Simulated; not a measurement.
# Gd₂Mo₂C₃

Level of theory: DFT, PBE, scalar-relativistic, collinear spin; plane waves to 420 eV with PAW datasets, 10×10×6 k-mesh, Gaussian smearing of 0.05 eV; PAW files: the program's generated set soft_2.

```
Gd Mo C
1.0
     5.94296   -1.68330   -0.01611
     5.94296    1.68330   -0.01611
    -2.27646    0.00000    5.30821
Gd Mo C
2 2 3
Direct
  0.39131 0.39131 0.17953
  0.60869 0.60869 0.82047
  0.15841 0.15841 0.32462
  0.84159 0.84159 0.67538
  0.24968 0.24968 0.73099
  0.75032 0.75032 0.26901
  0.00000 0.00000 0.00000
```

The chain of runs began from a measured cell (COD), expanded in volume.

Magnetic state: ferromagnetic, site spin moments Gd 6.85 μB.

Cell and atoms are those of this level's equilibrium.

The cell has space group C2/m (read at 0.01 Å). In it the stress is 0.00, 0.01, -0.01, 0.00, 0.01, 0.00 GPa and the largest force component 0.005 eV/Å. Each change below starts from this cell, without further relaxation. Stress is in GPa, positive in compression, in the order xx, yy, zz, yz, xz, xy; energies are counted from the cell above and are free energies with the smearing's entropy, which match forces and stress in a metal.

Problem. What happens when atom 4 (Mo) is moved by 0.05 Å along y?

Solution. The energy changes by 18.8 meV per cell, and the force on it along the shift is -0.754 eV/Å (−F/u = 15.08 eV/Å²). Stress: 0.07, 0.12, 0.06, -0.19, 0.02, -0.68.
```
atom  Fx (eV/Å)      Fy      Fz
 Gd1     -0.001   0.087   0.006
 Gd2      0.001  -0.001   0.002
 Mo3     -0.018   0.205  -0.014
 Mo4      0.041  -0.754  -0.009
  C5     -0.031   0.292   0.011
  C6      0.006   0.049   0.001
  C7      0.002   0.122   0.002
```
In a harmonic crystal the energy would rise by −½F·u = ½ × 15.08 × 0.05² eV = 18.9 meV, which matches.

Problem. What happens when atom 3 (Mo) is moved by 0.05 Å along x?

Solution. The energy changes by 23.0 meV per cell, and the force on it along the shift is -0.925 eV/Å (−F/u = 18.50 eV/Å²). Stress: 0.74, 1.39, -0.20, 0.00, -0.40, 0.00.
```
atom  Fx (eV/Å)     Fy      Fz
 Gd1      0.211  0.000  -0.036
 Gd2     -0.007  0.000  -0.036
 Mo3     -0.925  0.000  -0.073
 Mo4      0.152  0.000   0.232
  C5      0.026  0.000  -0.065
  C6      0.385  0.000  -0.099
  C7      0.156  0.000   0.078
```
In a harmonic crystal the energy would rise by −½F·u = ½ × 18.50 × 0.05² eV = 23.1 meV, which matches.

Problem. What stress follows from an engineering strain of -2 % in xy, atoms carried along?

Solution. 0.10, 0.14, 0.03, -0.10, 0.00, 2.32 GPa; the energy changes by 15.3 meV per cell.
```
atom  Fx (eV/Å)      Fy      Fz
 Gd1      0.001   0.023   0.001
 Gd2     -0.001  -0.023  -0.001
 Mo3     -0.011  -0.180   0.000
 Mo4      0.011   0.180   0.000
  C5     -0.004  -0.065   0.002
  C6      0.004   0.065  -0.002
  C7      0.000   0.000   0.000
```
The change of the stress over the strain gives a clamped-atom stiffness of about 116 GPa for this component.
In a harmonic crystal the energy would rise by V(½Cε² − σ₀ε), with σ₀ the stress of the unstrained cell, = 15.3 meV, which matches.

Problem. What stress follows from an engineering strain of -1 % in yz, atoms carried along?

Solution. 0.01, 0.02, 0.00, 1.05, 0.00, -0.05 GPa; the energy changes by 3.5 meV per cell.
```tsv
atom	Fx (eV/Å)	Fy	Fz
Gd1	-0.001	0.054	0.000
Gd2	0.001	-0.054	0.000
Mo3	-0.005	-0.025	0.003
Mo4	0.005	0.025	-0.003
C5	-0.005	0.012	0.003
C6	0.005	-0.012	-0.003
C7	0.000	0.000	0.000
```
The change of the stress over the strain gives a clamped-atom stiffness of about 105 GPa for this component.
In a harmonic crystal the energy would rise by V(½Cε² − σ₀ε), with σ₀ the stress of the unstrained cell, = 3.5 meV, which matches.

Problem. All atoms and the cell are disturbed at random:
```
CELL_PARAMETERS angstrom
5.87652 -1.59984 -0.03805
5.92331 1.76491 -0.02288
-2.27295 -0.00772 5.24902
ATOMIC_POSITIONS crystal
Gd 0.37862 0.40904 0.18900
Gd 0.63136 0.58300 0.82434
Mo 0.16595 0.17286 0.32541
Mo 0.85233 0.83489 0.68103
C 0.25244 0.23711 0.72506
C 0.73130 0.76618 0.26508
C 0.98801 0.99692 0.99007
```
Give the energy change, the stress and the forces.

Solution. 430.8 meV per cell; stress 6.06, 6.16, 7.29, -1.45, 1.24, -3.58 GPa.
```
atom  Fx (eV/Å)      Fy      Fz
 Gd1      0.360  -0.361  -0.365
 Gd2      0.127   0.675  -0.528
 Mo3     -2.714   0.431  -0.204
 Mo4     -0.783   0.166  -0.537
  C5      0.390   0.075   0.341
  C6      1.262  -0.831  -0.084
  C7      1.358  -0.156   1.376
```

Problem. All atoms and the cell are disturbed at random:
```xyz
7
Lattice="5.9379 -1.7021 -0.1275 5.9474 1.7351 -0.0658 -2.3481 0.0908 5.3704" Properties=species:S:1:pos:R:3 pbc="T T T"
Gd    4.1996    0.0262    0.9129
Gd    5.2765    0.0620    4.3096
Mo    1.1084    0.0613    1.7140
Mo    8.4523    0.0937    3.4671
C     1.2486    0.0918    3.9004
C     8.2884    0.0160    1.2802
C     0.0377    0.0203   -0.0527
```
Give the energy change, the stress and the forces.

Solution. 235.6 meV per cell; stress -2.84, -7.28, -2.41, -3.79, 3.10, -0.16 GPa.
| atom | Fx (eV/Å) | Fy | Fz |
| --- | --- | --- | --- |
| Gd1 | 0.192 | -0.204 | -0.335 |
| Gd2 | 0.563 | 0.531 | -0.203 |
| Mo3 | 0.608 | -0.304 | 0.153 |
| Mo4 | -1.246 | -0.028 | -0.271 |
| C5 | 0.380 | -0.192 | -0.462 |
| C6 | -0.269 | 0.394 | 0.459 |
| C7 | -0.227 | -0.197 | 0.657 |

Without a U the 4f levels of Gd lie too near the Fermi level, so their share of the states there, and what hangs on it, is overstated. Spin–orbit coupling, which matters for such heavy elements, is left out. The run wasn't fully tested for a lower electronic state. Site moments are of spin, integrated over atomic spheres.

Run times: 7 timed runs behind this (inputs of 7 atoms) needed 23 s to 1.8 min of wall time each (median 42 s), on 4 threads of Intel Xeon Platinum 8559C (Emerald Rapids). Launch command: `dft run input.yaml --threads 4 --pin off --max-ram 8192MiB --backend cpu --events-out ev --progress --plain --runs-dir out`. The hosts were shared, and the program was a development build.
